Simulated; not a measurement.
Theory: DFT PBE, scalar-relativistic, plane waves, PAW. All cells share a 420 eV cutoff and Γ-centred k meshes spaced at most about 0.3 Å⁻¹ (about 0.25 or finer for metals, 2π included). No spin polarisation.

All energies are static (0 K, no zero-point motion).

Problem. Order these relaxed structures of TaS2 by energy, lowest first, with the energy over the lowest of them.
A.

Space group Fmm2 (No. 42). a = 3.341 Å, b = 20.581 Å, c = 5.787 Å, α = 90.00°, β = 90.00°, γ = 90.00°
| atom | site | symmetry | x | y | z |
| --- | --- | --- | --- | --- | --- |
| Ta | 4a | mm2 | 0.5000 | 0.0000 | 0.4257 |
| S | 8c | m.. | 0.0000 | 0.0759 | 0.2591 |

B.

Space group R-3m:H (No. 166). a = 3.378 Å, b = 3.378 Å, c = 20.458 Å, α = 90.00°, β = 90.00°, γ = 120.00°
```csv
atom,site,symmetry,x,y,z
Ta,3a,-3m,0.0000,0.0000,0.0000
S,6c,3m,0.3333,0.6667,0.9251
```

Solution. A (0 meV/atom), B (17 meV/atom). Forms: A Fmm2; B cadmium chloride type, R-3m. Counting S atoms around Ta (those within 1.25 times the shortest such distance or 1.15 times the sum of covalent radii): A has Ta 6; B has Ta 6. Origin: A and B, each reached from a cell as deposited in COD. Shaken at random and relaxed again, B came back.

The k mesh leaves some 4 meV/atom of noise in the energy of each metallic cell. Weakly bound directions are ill-defined at this level, which has no dispersion term (Fmm2, R-3m), and this can change margins and order among such cells. Spin–orbit coupling, which can matter for Ta, is left out. In Fmm2, R-3m an odd number of electrons in the primitive cell allows no gap without spin; a larger cell or a magnetic state could open one. A magnetic state wasn't ruled out in cells without spin, among them Fmm2, R-3m. Cells without such a test can be saddle points. Some candidate types were left out of the draw beforehand, so a known form may be missing.
